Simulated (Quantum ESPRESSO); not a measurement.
AlPt3:

```
Pt Al
1.0
     3.88993    0.00000    0.00000
     0.00000    3.88993    0.00000
     0.00000    0.00000    3.88993
Pt Al
3 1
Direct
  0.50000 0.00000 0.50000
  0.50000 0.50000 0.00000
  0.00000 0.50000 0.50000
  0.00000 0.00000 0.00000
```

The cell comes from a database or a generator and needn't be the stable form of this composition.

Base run:

- Program: Quantum ESPRESSO 7.5
- Functional: LDA
- Potentials or basis: JTH 2.0 LDA
- Cutoff: 490 eV
- Density cutoff: 2939 eV
- k mesh: 7 × 7 × 7
- Occupations: fermi-dirac, width 0.05 eV
- Spin: no spin polarisation

Its results: band gap on the k mesh none (metal or under the smearing width); pressure -7.8 GPa.

Problem. The run is repeated on the same cell with these changes: potentials or basis from JTH 2.0 LDA to PseudoDojo 0.4.1 SR LDA stringent; cutoff from 490 eV to 1034 eV; density cutoff from 2939 eV to 4136 eV; valence electrons from 33 to 57. What comes out?

Solution. Band gap on the k mesh none (metal or under the smearing width); pressure -8.8 GPa.

Caveats: spin-orbit coupling is left out, which moves the levels of the heavy elements; the cutoff is low for these files, which shifts pressure and relaxed volume (some runs); some levels on the path didn't converge (some runs).

Of two timed runs behind this (LDA band structure; inputs of 4 atoms), the shorter needed 96 s of wall time and the longer 3.7 min, on one thread of Arm Neoverse V2. The hosts were shared, so the times are rough.
